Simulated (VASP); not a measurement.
Input of a VASP 6.6.1 run:

INCAR

```
ALGO = Normal
EDIFF = 1E-6
ENCUT = 520
GGA = CA
ISIF = 2
ISMEAR = 0
LASPH = T
LCHARG = F
LREAL = F
LWAVE = F
NBANDS = 15
NELM = 80
PREC = Accurate
SIGMA = 0.02
```

KPOINTS

```
k-points
0
Gamma
  7 7 7
```

Contents of POSCAR:

```
RbCl
3.936
    0.999992507622      0.000000000000      0.000000000000
    0.000000000000      0.999992507622      0.000000000000
    0.000000000000      0.000000000000      0.999992507622
Rb Cl
1 1
Direct
    0.0000000000      0.0000000000      0.0000000000
    0.5000000000      0.5000000000      0.5000000000
```

Potentials or basis: VASP PAW LDA potentials, release 54 (Rb_sv, Cl).

The run is started by

```bash
$ cat potpaw_LDA.54/Rb_sv/POTCAR potpaw_LDA.54/Cl/POTCAR > POTCAR
$ mpirun -np 1 vasp_std > vasp.out
```

Task: What does it give for the pressure?

Result: -2.3 GPa.

Task: Estimate the band gap on the k mesh.

Result: 4.56 eV, indirect (least direct gap 4.63 eV).

Caveat: an odd mesh through Γ misses points on the zone boundary, where band edges often lie.

Timing: the LDA single point behind this (2 atoms in its input) took 10 s on one MPI rank of Intel Xeon Platinum 8488C (Sapphire Rapids). The host was shared with other jobs, which can slow a run.
